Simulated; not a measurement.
## Al$_{2}$Ru: a faulty run and its cure

Intended: Al$_{2}$Ru, r2SCAN, plane waves and PAW. The input:

```yaml
crystal:
  lattice:
    - [-0.8257392316, 0.8257392316, 2.2340824167]
    - [0.8257392316, -0.8257392316, 2.2340824167]
    - [0.8257392316, 0.8257392316, -2.2340824167]
  atoms:
    - { symbol: Al, position: [0.65920219, 0.65920219, 0.0] }
    - { symbol: Al, position: [0.34079781, 0.34079781, 0.0] }
    - { symbol: Ru, position: [0.0, 0.0, 0.0] }
basis:
  ecutwfc: 500
kpoints:
  mp_grid: { grid: [18, 18, 18] }
hamiltonian:
  xc: r2scan
scf:
  occupations: { method: gaussian, width: 0.1 }
  max_iter: 78
output:
  forces: true
  stress: true
  eigenvalues: true
```

Command:

```bash
dft run input.yaml --threads 1 --pin off --max-ram 2560MiB --backend cpu --events-out ev --progress --plain --runs-dir out
```

The program printed (HF is the Harris–Foulkes energy, dr2 the density residual in eV):

```text
basis.fft_grid_basis auto: the FFT boxes are laid along the combinations [[1, 0, 1], [0, 1, 1], [0, 0, 1]] of the cell's own vectors, 1.651, 1.651 and 2.521 Å long. The dense box has 15×15×20 points. Along the cell's own vectors, as sized, it would have 20×20×20, 1.78 times as many. Of the 16 symmetry operations that the crystal satisfies within crystal.symmetry.tolerance (time reversal apart …
Pseudopotential: Al, paw, valence charge 3, recommended cutoff 500 eV (meta_gga)
Pseudopotential: Ru, paw, valence charge 16, recommended cutoff 500 eV (meta_gga)
Crystal: 3 atoms, lattice volume = 6.093 Å³
Basis set: ecut = 500 eV, 157 PW (Γ), FFT grids on a1+a3, a2+a3, a3, exchange–correlation on 60×60×80 points (64 copies of the dense FFT grid, shifted against one another)
Bands: 15, of which v1, the nominal top of the filled ones, is band 11 counted from 1 (10 counted from 0)
Symmetry: 16 space group operations
Space group: I4/mmm (ITA 139), of the structure as read, at distance tolerance 1.8e-5 Å
k-points: 480 of 5832
PAW frozen core: Al, regenerated for the run's functional (the file was generated under x = pbe(κ = 0.804, μ = 0.2195), c = pbe(β = 0.0667))
PAW frozen core: Ru, regenerated for the run's functional (the file was generated under x = pbe(κ = 0.804, μ = 0.2195), c = pbe(β = 0.0667))
Initial density: superposition of atomic densities, corrected by the library's trained network
SCF iter   1: HF=-6687.119534 eV  Δρ=1.11e0  dr2=6.58e1  dr2_τ=3.42e1
SCF iter   2: HF=-6668.977662 eV  Δρ=4.05e-1  dr2=4.20e0  dr2_τ=6.88e0
SCF iter   3: HF=-6667.681204 eV  Δρ=1.04e-1  dr2=1.32e-1  dr2_τ=1.77e-1
SCF iter   4: HF=-6667.761224 eV  Δρ=2.79e-2  dr2=2.28e-2  dr2_τ=9.64e-3
   ...
SCF iter   7: HF=-6667.759929 eV  Δρ=5.24e-4  dr2=1.58e-5  dr2_τ=2.06e-6
SCF iter   8: HF=-6667.759924 eV  Δρ=1.83e-5  dr2=5.16e-9  dr2_τ=4.68e-8
SCF iter   9: F=-6667.759924 eV  HF=-6667.759924 eV  Δρ=7.62e-6  dr2=2.81e-9  dr2_τ=8.56e-10
Error: refused after 9 iterations: one_centre_occupation = 4.59e0 (threshold 2.00e0); read on the Al atom at site 1 (counted from 0), in its partial waves of l = 2. The loop had accepted its state. The figure is how many electrons the atom's PAW partial-wave expansion lays in one spin orbital inside its sphere …
```

Question: Which fault does the input hold?
A. A cutoff far under the potentials' need
B. No empty bands beside a smearing
C. An atom left out of the cell, with fixed occupations
D. A key that the program doesn't know
E. Lattice vectors converted from bohr twice

Answer: E. Every length is 0.529 of its true value, so the cell is crushed to 15 % of its volume. The cure is the vectors in angstrom.

Fix (which also takes the iteration limit of the reference run):

```diff
 crystal:
   lattice:
-    - [-0.8257392316, 0.8257392316, 2.2340824167]
-    - [0.8257392316, -0.8257392316, 2.2340824167]
-    - [0.8257392316, 0.8257392316, -2.2340824167]
+    - [-1.56042162, 1.56042162, 4.22180559]
+    - [1.56042162, -1.56042162, 4.22180559]
+    - [1.56042162, 1.56042162, -4.22180559]
 scf:
-  max_iter: 78
```

The mended run converges, with a pressure of 0.12 GPa, a largest force of 0.018 eV/Å, no gap.

Time of the mended run: 12 s on 1 thread of AMD EPYC 9R45 96-Core Processor (Zen 5), on a shared host, peak memory 0.71 GiB.